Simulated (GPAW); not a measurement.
Input of a GPAW 26.7.0 run:

File run.py:

```python
from ase.dft.bandgap import bandgap
from ase.io import read, write
from ase.units import GPa
from gpaw import GPAW, PW

atoms = read('POSCAR')
atoms.set_initial_magnetic_moments([0.0, 1.0])

calc = GPAW(mode=PW(600),
            xc='RPBE',
            kpts={'size': (9, 9, 9), 'gamma': True},
            occupations={'name': 'methfessel-paxton', 'order': 0, 'width': 0.1},
            nbands=25,
            convergence={'density': 1e-05, 'energy': 1e-05},
            maxiter=150,
            txt='gpaw.txt')
atoms.calc = calc
energy = atoms.get_potential_energy()
forces = atoms.get_forces()
stress = atoms.get_stress()
calc.write('gs.gpw')
write('result.traj', atoms)
print(f'Energy: {energy:.6f} eV')
print('Forces (eV/A):')
print(forces.round(4))
print('Stress (GPa):', (stress / GPa).round(3))
print('Moments:', calc.get_magnetic_moments().round(3))
print('Fermi level:', round(calc.get_fermi_level(), 4), 'eV')
print(f'Gap: {bandgap(calc)[0]:.4f} eV, direct: {bandgap(calc, direct=True)[0]:.4f} eV')
```

The input POSCAR:

```
NiHg
1.0
    2.9839906166      0.0000000000      0.0000000000
    0.0000000000      2.9839906166      0.0000000000
    0.0000000000      0.0000000000      3.1400000000
Hg Ni
1 1
Direct
    0.0000000000      0.0000000000      0.0000000000
    0.5000000000      0.5000000000      0.5000000000
```

Potentials or basis: the program's PAW data sets (release 1.2.1) made for this functional, pw.

Run with:

```bash
$ OMP_NUM_THREADS=1 python run.py
```

(1) What does it give for the band gap on the k mesh?

(2) Predict the pressure.

(3) Predict the net moment.

## Answers

(1) none (metal or under the smearing width).

(2) 24.8 GPa.

(3) 0.00 μB per cell.

Caveat: the stock nickel data set gives pressures a few GPa off other programs; so large a pressure means that the cell lies far from this level's equilibrium, or that cutoff or potentials fall short.

The RPBE single point behind this (2 atoms in its input) needed 74 s on one thread of Intel Xeon Platinum 8488C (Sapphire Rapids). The host was shared, so the time is rough.
